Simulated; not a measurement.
Runs of the program on LaC2. The structure is tetragonal, space group I4/mmm (No. 139). Conventional cell: a = 3.934 Å, b = 3.934 Å, c = 6.572 Å, α = 90.00°, β = 90.00°, γ = 90.00°. La (site symmetry 4/mmm) has 10 C at 2.65 to 2.85 Å as nearest neighbours. C (site symmetry 4mm) is surrounded by 1 C at 1.27 Å.

```tsv
task	level	spin	cell	k mesh	points for each segment of the path	gap on the mesh (eV)	pressure (GPa)	relaxed volume (Å³/atom)	largest force (eV/Å)
band structure	BLYP	off	as given	10 × 10 × 10	14	none	6.0	-	0.80
relaxation of cell and atoms	PBEsol+D3(BJ)	off	relaxed	10 × 10 × 10	-	-	0.0	16.06	-
band structure	PBEsol	SOC, no magnetisation	as given	7 × 7 × 7	14	none	-1.1	-	1.27
band structure	RPBE	off	as given	10 × 10 × 10	14	none	4.7	-	1.53
band structure	PBEsol	off	as given	10 × 10 × 10	14	none	-1.1	-	(a)
relaxation of cell and atoms	revPBE	off	relaxed	10 × 10 × 10	-	-	0.0	17.43	-
relaxation of cell and atoms	RPBE	off	relaxed	10 × 10 × 10	-	-	0.0	17.55	-
band structure	LDA	SOC, no magnetisation	as given	7 × 7 × 7	14	none	-3.8	-	(b)
```

Alike in all rows: potentials or basis built-in PAW; cutoff (eV) 420; smearing fermi-dirac 0.05 eV.

Problem. Estimate the missing entries.

Solution. (a) 1.30; (b) 0.76.

Caveats: the PAW data sets come from PBE, with cores solved anew for the run's functional, which leaves a small shift of forces and pressure; spin-orbit coupling is left out, which moves the levels of the heavy elements (some runs); the plane-wave basis is chosen anew once the cell has moved, so the energies of steps on either side of that aren't comparable (some runs); forces of over 1 eV/Å show positions far from the minimum, so gaps and moduli don't describe the material at rest (some runs).

A k mesh can miss the band edges, and rows without SOC leave out spin-orbit coupling on La.

A gap of «none» marks a metal or a gap under the smearing width.

Runs at the PBE level aren't shown here.

Run times: 8 timed runs behind this (inputs of 3 atoms) took 1.5 to 13 s of wall time each (median 6.6 s), on 2 threads of AMD EPYC 9R45 (Zen 5) or Intel Xeon Platinum 8488C (Sapphire Rapids). For example: RPBE band structure, 1.5 s; PBEsol band structure, 1.5 s; revPBE cell relaxation, 6.3 s; RPBE cell relaxation, 6.8 s; PBEsol band structure with spin-orbit coupling, 10 s; PBEsol+D3(BJ) cell relaxation, 13 s. This isn't a like-for-like benchmark. The hosts were shared, and the program was a development build.
